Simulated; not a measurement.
**MoPt under changes of volume**

One of the cells (15.605 Å³/atom); the others are scaled copies at fixed shape and fractional positions:

```xyz
2
Lattice="2.8215 0.0000 0.0000 -1.4107 2.4435 0.0000 0.0000 0.0000 4.5271" Properties=species:S:1:pos:R:3 pbc="T T T"
Pt    0.0000    1.6290    2.2635
Mo    1.4107    0.8145    0.0000
```

The cell comes from a database or a generator and needn't be the stable form of this composition.

| Property | Result |
| --- | --- |
| Program | unnamed code |
| Functional | LDA |
| Potentials or basis | all-electron LAPW, scalar-relativistic |
| Cutoff | 259 eV (chosen from the basis error) |
| Basis error allowed | 0.001 eV/atom |
| k mesh | 11 × 11 × 6 |
| Occupations | fermi-dirac, width 0.05 eV |
| Spin | no spin polarisation |

```csv
volume (Å³/atom),energy over the lowest point (meV/atom),pressure (GPa)
14.669,0.00,1.3
14.981,3.91,-5.1
15.293,19.48,-10.7
15.605,?,?
15.917,80.31,-20.1
16.230,123.31,-23.9
16.542,173.38,-27.3
```

Problem. What does the run at 15.605 Å³/atom give?

Solution. Energy over the lowest point 45.35 meV/atom; pressure -15.7 GPa.

Worked out: A Birch-Murnaghan fit of order 3 (a polynomial in V^(-2/3)) to the other rows has its minimum at 14.73 Å³/atom with B0 = V·E''(V) = 312 GPa and B' = 4.9 at fixed shape and positions, which overstates the stiffness. It gives 45.34 meV/atom at 15.605 Å³/atom, against the run's 45.35, and -dE/dV = -15.7 GPa, against -15.7.

Energies are extrapolated to zero smearing.

Cost: 7 timed runs behind this (LDA single point; inputs of 2 atoms) took 89 to 95 s of wall time each (median 94 s), on one thread of Arm Neoverse N1. Launch command: `dft run input.yaml --threads 1 --pin off --max-ram 3072MiB --backend cpu --events-out ev --progress --plain --runs-dir out`. The hosts were shared, so the times are rough. The program was a development build.
